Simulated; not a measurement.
# BaAg2S2: a line through an energy map, part 2 of 2

Aim: follow the energy of BaAg2S2 (P-3m1, No. 164; 5 atoms in the cell) along one coordinate, volume per atom, with the other held at c/a of the conventional cell = 1.518.

DFT PBE, scalar-relativistic, plane waves, PAW. The steps go on from the part before.

**7. Grid point (26.33 Å³, 1.518)**

Input file input.yaml:

```yaml
crystal:
  lattice:
    - [4.6439690148, 0.0, 0.0]
    - [-2.3219845074, 4.0217951412, 0.0]
    - [0.0, 0.0, 7.0495449645]
  atoms:
    - { symbol: Ba, position: [0.0, 0.0, 0.0] }
    - { symbol: Ag, position: [0.3333333333, 0.6666666667, 0.6258758059] }
    - { symbol: Ag, position: [0.6666666667, 0.3333333333, 0.3741241941] }
    - { symbol: S, position: [0.3333333333, 0.6666666667, 0.255587244] }
    - { symbol: S, position: [0.6666666667, 0.3333333333, 0.744412756] }
basis:
  ecutwfc: 420
kpoints:
  mp_grid: { grid: [9, 9, 4] }
hamiltonian:
  xc: pbe
scf:
  occupations: { method: gaussian, width: 0.05 }
output:
  forces: true
  stress: true
  eigenvalues: true
```

Started as:

```sh
$ dft run input.yaml --threads 1 --pin off --max-ram 2048MiB --backend cpu --events-out ev --progress --plain --runs-dir out
```

Standard output (excerpt; [...] marks lines left out):

```text
Warning: RAYON_NUM_THREADS=1 ignored (pool sized by the plan → 1); use --threads N
[...]
Pseudopotentials: kind: paw
Pseudopotential: Ba, paw, valence charge 10, recommended cutoff 420 eV (normal), Ba.paw
Pseudopotential: Ag, paw, valence charge 19, recommended cutoff 420 eV (normal), Ag.paw
Pseudopotential: S, paw, valence charge 6, recommended cutoff 420 eV (normal), S.paw
Functional definition: PBE
[...]
Crystal: 5 atoms, lattice volume = 131.665 Å³
Basis set: ecut = 420 eV, 2573 PW (Γ), exchange–correlation on 64×64×96 points (8 copies of the dense FFT grid, shifted against one another)
Bands: 36, of which v1, the nominal top of the filled ones, is band 30 counted from 1 (29 counted from 0)
Symmetry: 12 space group operations
Space group: P-3m1 (ITA 164), of the structure as read, at distance tolerance 5.1e-5 Å
k-points: 43 of 324
[...]
SCF iter   1: F=—  HF=-22939.068284 eV  |F-HF|=—  |Δ(HF+E_count)|=         —  Δρ=1.21e-3  dr2=4.94e-3  ethr=1.77e-3  ⟨swp⟩=8.0  Hψ=7117  notcnv=0
[...]
SCF iter   7: F=-22939.069254 eV  HF=-22939.069254 eV  |F-HF|=1.77e-8  |Δ(HF+E_count)|=   7.98e-8  Δρ=2.53e-6  dr2=2.21e-8  ethr=1.67e-10  ⟨swp⟩=6.2  Hψ=6386  notcnv=0
[...]
SCF converged after 7 iterations
Free energy (F): -22939.069254 eV
[...]
E sigma→0 (E₀):  -22939.069254 eV
Fermi energy:    8.265738 eV
[...]
--- Forces (eV/Å), atoms counted from 1 ---
  atom   1  Ba     0.00000000    -0.00000000     0.00000000
  atom   2  Ag    -0.00000000    -0.00000000     0.00167929
  atom   3  Ag     0.00000000     0.00000000    -0.00167929
  atom   4  S      0.00000000    -0.00000000    -0.15798891
  atom   5  S      0.00000000     0.00000000     0.15798891
[...]
--- Stress (GPa, compression-positive) ---
       -3.985135       0.000000      -0.000000
        0.000000      -3.985135       0.000000
       -0.000000       0.000000      -0.753671
  P = ⅓ Tr σ = -2.9080 GPa (-29.080 kbar)
--- Band table (eV; the first three rows and the last of 43) ---
[...]
```

Run time: 11 s. Hardware: 1 thread of Arm Neoverse V1, shared host; peak memory 0.46 GiB.

On the map this point reads 34 meV/atom.

**8. Variant: occupations.method cold, n_extra_bands 16**

input.yaml: that of step 7 with these lines changed.

```diff
@@ -18,6 +18,7 @@
 scf:
-  occupations: { method: gaussian, width: 0.05 }
+  occupations: { method: cold, width: 0.05 }
+  n_extra_bands: 16
 output:
   forces: true
+  eigenvalues: true
   stress: true
-  eigenvalues: true
```

Started as:

```sh
$ dft run input.yaml --threads 1 --pin off --max-ram 2048MiB --backend cpu --events-out ev --progress --plain --runs-dir out
```

Standard output (excerpt; [...] marks lines left out):

```text
Warning: RAYON_NUM_THREADS=1 ignored (pool sized by the plan → 1); use --threads N
scf.n_extra_bands = 16 over 30 filled bands (N_el = 60.0): the run solves 46 bands
[...]
[... 5 set-up lines as earlier in the session ...]
[...]
Crystal: 5 atoms, lattice volume = 131.665 Å³
Basis set: ecut = 420 eV, 2573 PW (Γ), exchange–correlation on 64×64×96 points (8 copies of the dense FFT grid, shifted against one another)
Bands: 46, of which v1, the nominal top of the filled ones, is band 30 counted from 1 (29 counted from 0)
[... 2 set-up lines as earlier in the session ...]
[...]
Free energy (F): -22939.069254 eV
[...]
E sigma→0 (E₀):  -22939.069254 eV
Fermi energy:    8.300788 eV
Step filling:    the computed levels leave a gap of 0.7749 eV = 15.5 smearing widths at the electron count; against every level under it full and every level over it empty, smearing changes F+E_penalty+E_count by +3.95e-31 meV and its σ→0 estimate by -4.89e-28 meV
[...]
--- Forces (eV/Å), atoms counted from 1 ---
  atom   1  Ba     0.00000000    -0.00000000     0.00000000
  atom   2  Ag    -0.00000000    -0.00000000     0.00166991
  atom   3  Ag     0.00000000     0.00000000    -0.00166991
  atom   4  S     -0.00000000    -0.00000000    -0.15798655
  atom   5  S      0.00000000     0.00000000     0.15798655
[...]
--- Stress (GPa, compression-positive) ---
       -3.985024       0.000000      -0.000000
        0.000000      -3.985024       0.000000
       -0.000000       0.000000      -0.753551
  P = ⅓ Tr σ = -2.9079 GPa (-29.079 kbar)
--- Band table (eV; the first three rows and the last of 43) ---
[...]
```

Run time: 14 s. Hardware: 1 thread of Arm Neoverse V1, shared host; peak memory 0.49 GiB.

```
    run     ending       energy change  pressure (GPa)  gap (eV)  force (eV/Å)  cycles  time
 step 7  converged                   0            -2.9      0.77          0.16       7  11 s
variant  converged  0.0 meV/atom (σ→0)            -2.9      0.77          0.16       7  14 s
```

The changed input (smearing and band count) leaves the energy the same to the digits printed.

**9. Grid point (28.28 Å³, 1.518)**

input.yaml: that of step 7 with these lines changed.

```diff
@@ -2,5 +2,5 @@
   lattice:
-    - [4.6439690148, 0.0, 0.0]
-    - [-2.3219845074, 4.0217951412, 0.0]
-    - [0.0, 0.0, 7.0495449645]
+    - [4.7558814988, 0.0, 0.0]
+    - [-2.3779407494, 4.1187141954, 0.0]
+    - [0.0, 0.0, 7.2194281152]
   atoms:
```

Started as:

```sh
$ dft run input.yaml --threads 1 --pin off --max-ram 2048MiB --backend cpu --events-out ev --progress --plain --runs-dir out
```

Standard output (excerpt; [...] marks lines left out):

```text
Warning: RAYON_NUM_THREADS=1 ignored (pool sized by the plan → 1); use --threads N
[...]
[... 5 set-up lines as earlier in the session ...]
[...]
Crystal: 5 atoms, lattice volume = 141.415 Å³
Basis set: ecut = 420 eV, 2755 PW (Γ), exchange–correlation on 64×64×100 points (8 copies of the dense FFT grid, shifted against one another)
Bands: 36, of which v1, the nominal top of the filled ones, is band 30 counted from 1 (29 counted from 0)
[... 1 set-up line as earlier in the session ...]
Space group: P-3m1 (ITA 164), of the structure as read, at distance tolerance 5.2e-5 Å
k-points: 43 of 324
[...]
SCF iter   1: F=—  HF=-22938.820795 eV  |F-HF|=—  |Δ(HF+E_count)|=         —  Δρ=1.05e-3  dr2=5.74e-3  ethr=1.77e-3  ⟨swp⟩=7.8  Hψ=7107  notcnv=0
[...]
SCF iter   7: F=-22938.821713 eV  HF=-22938.821713 eV  |F-HF|=1.96e-8  |Δ(HF+E_count)|=   4.44e-8  Δρ=2.55e-6  dr2=2.29e-8  ethr=1.67e-10  ⟨swp⟩=7.0  Hψ=6624  notcnv=0
[...]
SCF converged after 7 iterations
Free energy (F): -22938.821713 eV
[...]
E sigma→0 (E₀):  -22938.821713 eV
Fermi energy:    7.308827 eV
[...]
--- Forces (eV/Å), atoms counted from 1 ---
  atom   1  Ba     0.00000000     0.00000000     0.00000000
  atom   2  Ag    -0.00000000    -0.00000000    -0.11615060
  atom   3  Ag     0.00000000     0.00000000     0.11615060
  atom   4  S      0.00000000    -0.00000000    -0.05340350
  atom   5  S      0.00000000     0.00000000     0.05340350
[...]
--- Stress (GPa, compression-positive) ---
       -5.822746      -0.000000      -0.000000
       -0.000000      -5.822746      -0.000000
       -0.000000      -0.000000      -3.539863
  P = ⅓ Tr σ = -5.0618 GPa (-50.618 kbar)
--- Band table (eV; the first three rows and the last of 43) ---
[...]
```

Wall time 12 s (1 thread of Arm Neoverse V1, shared host); peak memory 0.47 GiB.

That is 84 meV/atom from the zero.

**10. Results**

This closing draws on all 2 parts.

```
volume per atom (Å³)  step  energy (meV/atom)  slope (meV/atom per Å³)  pressure (GPa)  band gap on the k-mesh (eV)  largest force on an atom (eV/Å)
               20.48     3                176                      −91            14.6                         1.26                             0.93
               22.43     4                 55                      −37             5.9                         1.08                             0.56
               24.38     5                 18                       −3             0.5                         0.91                             0.32
               26.33     7                 34                       18            −2.9                         0.78                             0.16
               28.28     9                 84                       32            −5.1                         0.67                             0.12
```

Energies count from the relaxed crystal. Slopes come from the forces (and the stress, where the cell changes), not from differences of energies.

```
                                                                                                                        run                                                                                          outcome
step 6, run with pseudopotentials.kind paw, pseudopotentials.source jth, n_extra_bands 2, ecutwfc left out (against step 5)  converged; the pressure goes from 0.5 to 0.9 GPa; the gap on the mesh goes from 0.91 to 0.87 eV
                                                step 8, run with occupations.method cold, n_extra_bands 16 (against step 7)                                                                                     0.0 meV/atom
```

Along the line the energy is lowest at 24.38 Å³, 18 meV/atom from the zero. A fit to energies and slopes at the lowest point and its two neighbours puts the minimum at 24.626 Å³, with a curvature of about 13 meV/atom per (Å³)². V·d²E/dV² there is about 51 GPa, a bulk modulus under this line's constraint. The well is lopsided: two grid steps out, the energy rises by 157 meV/atom towards smaller values and 66 meV/atom towards larger ones. The highest point computed, at 20.48 Å³, lies 157 meV/atom above the lowest. This is one cut through a surface in two coordinates; the map's lowest point lies off it. With the other coordinates free, the energies away from the reference would be the same or lower.

The gaps are Kohn-Sham values of a semilocal functional, not quasiparticle or optical gaps. Such gaps usually fall short of the measured ones.
